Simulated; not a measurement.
# CsCdF3: the cell at several levels of theory

The task here is to estimate one member of a computed series from the others.

Program: an electronic-structure code. PAW datasets, plane waves, zero pressure. Computed at 0 K without zero-point motion; spin polarisation is off.

### Starting point

It is cubic, Pm-3m (No. 221); a = 4.487 Å in the conventional setting, 18.07 Å³ an atom. Near Cs stand 12 F at 3.17 Å; near Cd stand 6 F at 2.24 Å; near F stand 2 Cd at 2.24 Å and 4 Cs at 3.17 Å.

Structure file:

Space group Pm-3m (No. 221). a = 4.487 Å, b = 4.487 Å, c = 4.487 Å, α = 90.00°, β = 90.00°, γ = 90.00°
```csv
atom,site,symmetry,x,y,z
Cs,1a,m-3m,0.0000,0.0000,0.0000
Cd,1b,m-3m,0.5000,0.5000,0.5000
F,3c,4/mm.m,0.0000,0.5000,0.5000
```

Set-up of the first run:

Input file input.yaml:

```yaml
crystal:
  lattice:
    - [4.48681068, 0.0, 0.0]
    - [0.0, 4.48681068, 0.0]
    - [0.0, 0.0, 4.48681068]
  atoms:
    - { symbol: Cs, position: [0.0, 0.0, 0.0] }
    - { symbol: Cd, position: [0.5, 0.5, 0.5] }
    - { symbol: F, position: [0.0, 0.5, 0.5] }
    - { symbol: F, position: [0.5, 0.0, 0.5] }
    - { symbol: F, position: [0.5, 0.5, 0.0] }
kpoints:
  mp_grid: { grid: [6, 6, 6] }
hamiltonian:
  xc: pbe
scf:
  occupations: { method: fermi_dirac, width: 0.02 }
relax:
  f_tol: 0.005
  cell: {}
output:
  write_density: true
  write_potential: true
  elf: true
  volumetric_format: npy
```

The run is started by

```sh
$ dft run input.yaml --threads 4 --pin off --max-ram 5529MiB --backend cpu --events-out ev --progress --plain --runs-dir out
```

Steps of the session up to this table: Relaxation with PBE; Relaxing with r2SCAN; PBEsol: cell and atoms; Relaxing with LDA.

One of the session's tables, all rows but one given; the rest of the session is left out.

```
 level  a (Å)  volume (Å³/atom)
   PBE      ?                 ?
r2SCAN  4.476            17.939
PBEsol  4.462            17.765
   LDA  4.380            16.805
```

Q: Estimate the row for PBE from the others.

As computed: a (Å): 4.553; volume (Å³/atom): 18.879. In the column «a (Å)» it is the highest.

What this shows: The first relaxation changed the volume by +4.5 % from the start. The volume runs from LDA (least) to PBE (most), a spread of 12.3 %, or 4.0 % in length if all axes shared it alike.

Wall time of the runs with 5 atoms in the input: PBEsol relaxation, 4.5 s; LDA relaxation, 4.6 s; PBE relaxation, 4.7 s; r2SCAN relaxation, 7.5 s. They ran on 4 threads of Intel Xeon Platinum 8488C (Sapphire Rapids). The times give a sense of scale, and aren't a controlled comparison. The hosts were shared, so the times are rough. The program was a development build.
